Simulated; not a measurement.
## AlGaN₂: the change of force along direction with displacement

All atoms of one element of a crystal moved along a line, all else fixed, by plane-wave density functional theory with PAW datasets, free energies less that of the undisturbed cell, pressure positive in compression; scalar-relativistic. The results are calculated, by an electronic-structure code.

The cell before atoms are moved (space group P3m1, No. 156):
```
AlGaN2
1.0
      3.1453     0.0000     0.0000
     -1.5726     2.7239     0.0000
      0.0000     0.0000     5.0969
Al Ga N
1 1 2
Direct
  0.00000 0.00000 0.99930
  0.66670 0.33330 0.49720
  0.66670 0.33330 0.11180
  0.00000 0.00000 0.62820
```

Settings of every row: functional PBEsol; dispersion none; spin none; wave cutoff 420 eV; k mesh 9x9x6; occupations gaussian; smearing width 0.05 eV; k shift 0x0x0; start as given; moved element N; direction -0.82581, -0.47678, -0.3012 Cartesian unit vector.

Limits: odd k mesh can miss points on the zone edge; reference crystal is not relaxed; the cell comes from a prototype or a list of computed structures and needn't be the stable phase.

| row | displacement (Å) | force along direction (eV/Å summed over the moved atoms) | energy change (eV a cell) | pressure (GPa) |
| --- | --- | --- | --- | --- |
| 1 | -0.2 | 4.60 | 0.4856 | 4.23 |
| 2 | -0.15 | ? | ? | ? |
| 3 | -0.1 | 2.49 | 0.1286 | 1.228 |
| 4 | 0 | 0.01 | 0 | 0.154 |
| 5 | 0.05 | -1.41 | 0.0343 | 0.447 |
| 6 | 0.15 | -4.75 | 0.3357 | 2.962 |
| 7 | 0.2 | -6.75 | 0.622 | 5.315 |

Question: what force along direction should row 2 give?

Worked fit of force along direction. Take t = displacement, in Å. The shown rows have t = -0.2, -0.1, 0, 0.05, 0.15, 0.2. Least squares give force along direction = 0.022 − 28.141 × t − 27.19 × t² eV/Å summed over the moved atoms; a straight line predicts inner rows, each left out in turn, worse (root mean square 0.45 against 0.08 eV/Å summed over the moved atoms). The rows lie off it by 0.04, -0.07, -0.01, 0.04, 0.06, -0.06 (root mean square 0.051 eV/Å summed over the moved atoms), a smooth pattern that one more power would take up: the form is only approximate. The withheld row has t = -0.15, so the fit gives 0.022 − 28.141 × (-0.15) − 27.19 × (-0.15)² = 3.63 eV/Å summed over the moved atoms.

The calculation gave 3.58 eV/Å summed over the moved atoms. The fit lies 0.05 eV/Å summed over the moved atoms (1.4 % of the value, 0.44 % of the column's range) above it; its largest miss of a shown row is 0.07 eV/Å summed over the moved atoms.

The other values of row 2: energy change 0.2807 eV a cell; pressure 2.508 GPa.
